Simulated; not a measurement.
# Review of an SCF result for FeS

We look at FeS: the coordinates of a database entry, unrelaxed (space group P4/nmm), with 4 atoms per cell. Forces or pressure are large there, so the entry is far from the computed equilibrium and may be faulty or of a sample under other conditions, or the chosen U doesn't suit it. Source: COD entry 4124261; it may be a high-temperature, high-pressure or metastable form.

These are results of an electronic-structure code, DFT, PBE+U, PAW, plane waves, scalar-relativistic, not measurements.

```yaml
crystal:
  lattice:
    - [3.6802, 0.0, 0.0]
    - [0.0, 3.6802, 0.0]
    - [0.0, 0.0, 5.0307]
  atoms:
    - { symbol: Fe, position: [0.0, 0.0, 0.0], spin: 4.0 }
    - { symbol: Fe, position: [0.5, 0.5, 0.0], spin: -4.0 }
    - { symbol: S, position: [0.5, 0.0, 0.2523] }
    - { symbol: S, position: [0.0, 0.5, 0.7477] }
  symmetry: { detect: false, time_reversal: true }
magnetization:
  spin_polarized: true
hamiltonian:
  xc: pbe
  pseudopotentials: { kind: paw }
  hubbard:
    sites:
      - { site: 0, l: d, u_eff: 5.3, starting_ns: [{ spin: up, occupation_matrix: s0up }, { spin: down, occupation_matrix: s0down }] }
      - { site: 1, l: d, u_eff: 5.3, starting_ns: [{ spin: up, occupation_matrix: s1up }, { spin: down, occupation_matrix: s1down }] }
    occupation_matrices:
      s0up:
        matrix:
          - [0.999999, 0.0, 0.0, 0.0, 0.0]
          - [0.0, 0.999999, 0.0, 0.0, 0.0]
          - [0.0, 0.0, 0.999999, 0.0, 0.0]
          - [0.0, 0.0, 0.0, 0.999999, 0.0]
          - [0.0, 0.0, 0.0, 0.0, 0.999999]
      s0down:
        matrix:
          - [0.440649, 0.118494, 0.153001, 0.453636, 0.056924]
          - [0.118494, 0.031865, 0.041143, 0.121987, 0.015307]
          - [0.153001, 0.041143, 0.053126, 0.157511, 0.019765]
          - [0.453636, 0.121987, 0.157511, 0.467009, 0.058602]
          - [0.056924, 0.015307, 0.019765, 0.058602, 0.007355]
      s1down:
        matrix:
          - [0.999999, 0.0, 0.0, 0.0, 0.0]
          - [0.0, 0.999999, 0.0, 0.0, 0.0]
          - [0.0, 0.0, 0.999999, 0.0, 0.0]
          - [0.0, 0.0, 0.0, 0.999999, 0.0]
          - [0.0, 0.0, 0.0, 0.0, 0.999999]
      s1up:
        matrix:
          - [0.458723, 0.459562, -0.029045, -0.170795, -0.084163]
          - [0.459562, 0.460404, -0.029098, -0.171108, -0.084317]
          - [-0.029045, -0.029098, 0.00184, 0.010814, 0.005329]
          - [-0.170795, -0.171108, 0.010814, 0.063593, 0.031336]
          - [-0.084163, -0.084317, 0.005329, 0.031336, 0.015442]
basis:
  ecutwfc: 420
kpoints:
  mp_grid: { grid: [6, 6, 5] }
scf:
  occupations: { method: fermi_dirac, width: 0.1 }
  lower_state_search: "off"
  max_iter: 200
output:
  forces: true
  stress: true
```

Wall time and machine: 97 s on 2 threads of Arm Neoverse V1, with other jobs on the host, peak memory 0.6 GiB.

The end of the output:

```
SCF converged after 48 iterations
Magnetization: -0.0000 μB (22.0000 up, 22.0000 down)
Absolute magnetization: 6.7505 μB (∫|ρ↑−ρ↓|, with the PAW one-centre terms)
Spin contamination: 3.5548 ħ² per cell (⟨S²⟩ above its minimum at these occupations)
Per-site moments (μB) at R_I (Å): [(3.0185, 0.9220), (-3.0185, 0.9220), (-1.5720e-5, 0.9220), (2.7479e-5, 0.9220)]
Free energy (F): -10760.868894 eV
Harris-Foulkes:  -10760.868895 eV  (|F-HF|=4.30e-8)
Internal energy: -10760.868870 eV  (E = F + TS)
E sigma→0 (E₀):  -10760.868882 eV
Entropy (-TS):   -0.000025 eV (-0.006 meV/atom)
Fermi energy:    9.949055 eV
--- Specified on-site occupations, and those of the state reported ---
  electrons in the specified blocks: 12.0000 specified, 13.1096 found
  site 0 (l=d) ↓: largest change of an orbital's occupation 0.7548; electrons 1.0000 specified, 1.6679 found; spectral distance 0.3606
  site 1 (l=d) ↑: largest change of an orbital's occupation 0.7322; electrons 1.0000 specified, 1.6678 found; spectral distance 0.3606
  site 1 (l=d) ↓: largest change of an orbital's occupation 0.0257; electrons 5.0000 specified, 4.8870 found; spectral distance 0.0514
  site 0 (l=d) ↑: largest change of an orbital's occupation 0.0257; electrons 5.0000 specified, 4.8870 found; spectral distance 0.0514
--- Forces (eV/Å), atoms counted from 1 ---
  atom   1  Fe     0.00003024    -0.00000989    -0.00030529
  atom   2  Fe     0.00011269     0.00000371     0.00052671
  atom   3  S     -0.00002584     0.00001207     2.23497793
  atom   4  S     -0.00009885    -0.00000268    -2.23524209
--- Stress (GPa, compression-positive) ---
       29.247181       0.001455       0.000161
        0.001460      29.245788       0.000040
        0.000133       0.000032      16.297603
  P = ⅓ Tr σ = 24.9302 GPa (249.302 kbar)
```

A static U favours moments and orbital order; the result depends on U and need not be the measured state.

Site moments are taken inside atomic spheres and don't add up to the total.

Eigenvalues of the Hubbard occupation matrices: Fe1 up 0.97 0.97 0.98 0.98 0.99, down 0.14 0.14 0.17 0.24 0.97; Fe2 up 0.14 0.14 0.17 0.24 0.97, down 0.97 0.97 0.98 0.98 0.99.

The run converged. Is this the lowest state of the cell, and if not, what lies lower and how is it reached?

No lower state turned up: it is the lowest of 6 states reached by 15 converged runs, and the next lies 101 meV/atom higher (nearly compensated antiferromagnetic, site moments Fe1 -3.01, Fe2 2.89 μB, total 0.00 μB per cell, no gap on the k-mesh). The typed fillings weren't kept. That doesn't prove a ground state. The order of the states may change once the cell relaxes. Orders that need a larger cell or non-collinear spins weren't tried.
